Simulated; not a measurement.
KSnSb (started from an entry of an open crystallographic database), relaxed with r2SCAN in a plane-wave code. Space group P6_3mc (No. 186), hexagonal; conventional cell a = 4.416 Å, c = 13.095 Å, 36.85 Å³ an atom. Around K lie 4 Sb at 3.56–4.06 Å and 3 Sn at 3.68 Å; around Sn lie 3 Sb at 2.92 Å and 3 K at 3.68 Å; around Sb lie 3 Sn at 2.92 Å and 4 K at 3.56–4.06 Å.

The axes x, y and z are those of this cell:
```
K Sn Sb
1.0
     4.41575    0.00000    0.00000
    -2.20787    3.82415    0.00000
     0.00000    0.00000   13.09453
K Sn Sb
2 2 2
Direct
  0.33333 0.66667 0.70218
  0.66667 0.33333 0.20218
  0.00000 0.00000 0.00002
  0.00000 0.00000 0.50002
  0.33333 0.66667 0.39190
  0.66667 0.33333 0.89190
```

Unstrained: The r2SCAN gap is indirect, 0.541 eV (Γ–K (0.11 of the way from Γ) to Γ), below the direct gap of 0.566 eV at Γ. With HSE06 the valence top lies at Γ–K (0.11 of the way from Γ) and the conduction bottom at Γ, 0.671 eV higher; the smallest vertical gap, at Γ, is 0.690 eV. Least and direct gap differ so little that the kind isn't settled. Meshes: r2SCAN 6×6×2, HSE06 6×6×2. Strains are changes of length per length. After each strain the atoms were relaxed again with r2SCAN in this cell and within any symmetry left, so distortions that break it or need a larger cell weren't tested; points keep the names that they have in the unstrained zone. (Simulation; spin polarisation is off.)

**Question.** Apply uniaxial -0.97 % along z, other directions held. How far does the gap move, against the unstrained cell?

**Answer.** r2SCAN: the gap goes from 0.541 to 0.524 eV (-0.017 eV). HSE06: the gap goes from 0.671 to 0.654 eV (-0.018 eV). The r2SCAN energy rises by 0.3 meV an atom.

**Question.** Apply isotropic +5.31 % on every length. How far does the gap move, against the unstrained cell?

**Answer.** r2SCAN: the gap goes from 0.541 to 0.301 eV (-0.239 eV); the edges go from Γ–K (0.11) → Γ to Γ–K (0.19) → Γ. HSE06: the gap goes from 0.671 to 0.360 eV (-0.312 eV); the edges go from Γ–K (0.11) → Γ to Γ–K (0.19) → Γ. The r2SCAN energy rises by 59.6 meV an atom.

**Question.** For epitaxial +3.71 % in the xy plane, how far does the free direction move, and what happens to the gap?

**Answer.** The normal strain at zero normal stress is -3.43 %, 0.92 of the in-plane strain with the sign turned. r2SCAN: the gap goes from 0.541 to 0.399 eV (-0.142 eV); the edges go from Γ–K (0.11) → Γ to Γ–K (0.18) → Γ. HSE06: the gap goes from 0.671 to 0.455 eV (-0.216 eV); the edges go from Γ–K (0.11) → Γ to Γ–K (0.18) → Γ.

Spin-orbit coupling is left out, which matters wherever the heavy atoms make up the band edges.

Where an edge lies off the special points, it is a point of the mesh or the k point where a search put PBE's edge or least direct gap, reused for the other functionals, whose own edges may lie a little apart.

The meshes of the hybrids are coarse, so their gaps aren't converged to the digits shown.

Wall-clock times with 6 atoms in the input: r2SCAN single point (4 runs), 11 to 13 s each; HSE06 single point (4 runs), 4.3 to 5.3 min each. They ran on 4 threads of Arm Neoverse V1. Launch command: `dft run input.yaml --threads 4 --pin off --max-ram 4608MiB --backend cpu --events-out ev --progress --plain --runs-dir out`. This isn't a like-for-like benchmark. The hosts were shared with other jobs. The program was a development build.
